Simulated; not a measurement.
**LaGePt: the effect of target pressure**

The system is LaGePt.

```
CELL_PARAMETERS angstrom
-2.13972 2.13972 7.54133
2.13972 -2.13972 7.54133
2.13972 2.13972 -7.54133
ATOMIC_POSITIONS crystal
Pt 0.08497 0.08497 0.00000
Pt 0.83497 0.33497 0.50000
La 0.49988 0.49988 0.00000
La 0.24988 0.74988 0.50000
Ge 0.91914 0.91914 0.00000
Ge 0.66914 0.16914 0.50000
```

The cell is a database's computed one.

Alike in all runs:

```yaml
Program: an electronic-structure code
Task: relaxation of cell and atoms
Functional: r2SCAN
Potentials_or_basis: built-in PAW
Cutoff: "500 eV (not typed: the program's choice for these potentials)"
k_mesh: 9 × 9 × 9
Occupations: fermi-dirac, width 0.05 eV
Spin: no spin polarisation
```

Each run relaxes the cell or the atoms first.

```csv
target pressure,relaxed volume (Å³/atom)
0 GPa,23.07
2 GPa,?
5 GPa,22.11
10 GPa,21.32
```

Problem. What does the run with target pressure 2 GPa give?

Solution. Relaxed volume 22.66 Å³/atom.

Worked out: A straight line through the other rows of the relaxed volume, of slope -0.175 Å³/atom per GPa, gives 22.69 Å³/atom, against the run's 22.66.

Caveats: the magnetic or orbital state may not be the lowest; the plane-wave basis is chosen anew once the cell has moved, so the energies of steps on either side of that aren't comparable; the PAW data sets come from PBE, with cores solved anew for the run's functional, which leaves a small shift of forces and pressure.

Cost: 4 timed runs behind this (r2SCAN cell relaxation; inputs of 6 atoms) needed 5.8 to 8.4 min of wall time each, on 2 threads of Arm Neoverse V1. Launch command: `dft run input.yaml --threads 2 --pin off --max-ram 5632MiB --backend cpu --events-out ev --progress --plain --runs-dir out`. The hosts were shared with other jobs. The program was a development build.
